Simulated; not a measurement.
# GaAs, space group P6_3mc: the levels without and with spin-orbit coupling

With the program's Python interface.

Typed at the interpreter:
```pycon
>>> import dft as az
>>> from ase import Atoms
>>> atoms = Atoms(
...     ["Ga", "Ga", "As", "As"],
...     scaled_positions=[
...         (1 / 3, 2 / 3, 0.9999841),
...         (2 / 3, 1 / 3, 0.4999841),
...         (1 / 3, 2 / 3, 0.3740159),
...         (2 / 3, 1 / 3, 0.8740159),
...     ],
...     cell=[
...         (3.99359044, 0.0, 0.0),
...         (-1.99679522, 3.45855078, 0.0),
...         (0.0, 0.0, 6.58610919),
...     ],
...     pbc=True,
... )
>>> system = az.Crystal.from_ase(atoms)
>>> [site.symbol for site in system.resolved().sites]
['Ga', 'Ga', 'As', 'As']
>>> calculation = (
...     system.calculation()
...     .functional("pbesol")
...     .basis(550)
...     .kpoints(6, 6, 4)
...     .occupations("fixed")
...     .band_table()
... )
>>> for label, variant in (("scalar-relativistic", calculation), ("spin-orbit", calculation.spin(soc=True))):
...     summary = variant.run().report
...     zero = summary["band_edges_ev"][0] if summary.get("band_edges_ev") else summary["fermi_energy_ev"]
...     near = [round(e - zero, 3) for e in summary["eigenvalues_ev"][0] if abs(e - zero) < 3]
...     print(label)
...     print("  band edges (eV):", [round(e, 3) for e in summary.get("band_edges_ev") or []] or "none reported")
...     print("  levels at k =", summary["kpoints_frac"][0], "within 3 eV of the zero:", near)
...
scalar-relativistic
  band edges (eV): [8.061, 8.457]
  levels at k = [0.0, 0.0, 0.0] within 3 eV of the zero: [-1.253, -1.253, -0.187, -0.0, 0.0, 0.396, 0.629]
spin-orbit
  band edges (eV): [8.174, 8.46]
  levels at k = [0.0, 0.0, 0.0] within 3 eV of the zero: [-1.471, -1.471, -1.267, -1.267, -0.429, -0.429, -0.104, -0.104, -0.0, 0.0, 0.285, 0.285, 0.516, 0.516]
```

Reading the output:
- The computed bands are complete only to about 3.8 eV above the Fermi level.
- The structure comes from a database of computed cells and needn't be a stable or known phase.
- Gaps and levels are Kohn-Sham values on a finite set of k-points.
- With spin-orbit coupling each level holds one electron and, with inversion or at time-reversal points, comes in pairs; a window in energy can cut a split set.
- Finished in 61 s on 1 thread of Arm Neoverse V1 (shared host), peak memory 0.89 GiB.
